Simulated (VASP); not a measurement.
Write the native input for VASP 6.6.1 that does the following.

```yaml
Task: single point
Functional: PBE
Potentials_or_basis: VASP PAW PBE potentials, release 64 (Sn_d, As)
Cutoff: 520 eV
k_mesh: 8 × 8 × 8
Occupations: gaussian, width 0.05 eV
Spin: no spin polarisation
Further_INCAR_settings: ALGO = Normal; EDIFF = 1e-06; NBANDS = 16
```

The structure of SnAs lies in POSCAR:

```
SnAs
1.0
    0.0000000000      2.8405000000      2.8405000000
    2.8405000000      0.0000000000      2.8405000000
    2.8405000000      2.8405000000      0.0000000000
Sn As
1 1
Direct
    0.0000000000      0.0000000000      0.0000000000
    0.5000000000      0.5000000000      0.5000000000
```

One way to write it, as run:

INCAR

```
SYSTEM = SnAs
PREC     = Accurate       ! precision mode
ENCUT    = 520            ! plane-wave cutoff, eV
EDIFF    = 1E-6           ! SCF threshold, eV
ISMEAR   = 0              ! smearing method
SIGMA    = 0.05           ! smearing width, eV
LREAL    = .FALSE.        ! projectors in reciprocal space
LASPH    = .TRUE.         ! aspherical terms in the spheres
NELM     = 80             ! most SCF steps
ALGO     = Normal         ! electronic algorithm
ISIF     = 2              ! what is computed and relaxed
LWAVE    = .FALSE.        ! write WAVECAR
LCHARG   = .FALSE.        ! write CHGCAR
GGA      = PE             ! functional
NBANDS   = 16             ! bands
```

KPOINTS

```
regular mesh
0
G
  8 8 8
  0 0 0
```

Potentials or basis: VASP PAW PBE potentials, release 64 (Sn_d, As).

The run is started by

```bash
$ cat potpaw_PBE.64/Sn_d/POTCAR potpaw_PBE.64/As/POTCAR > POTCAR
$ mpirun -np 1 vasp_std > vasp.out
```

Results of the run:

The pressure is 4.9 GPa and the band gap on the k mesh is none (metal or under the smearing width).

It took 13 s on 1 thread of Intel(R) Xeon(R) Platinum 8559C (Emerald Rapids) (shared host), peak memory 0.17 GiB.
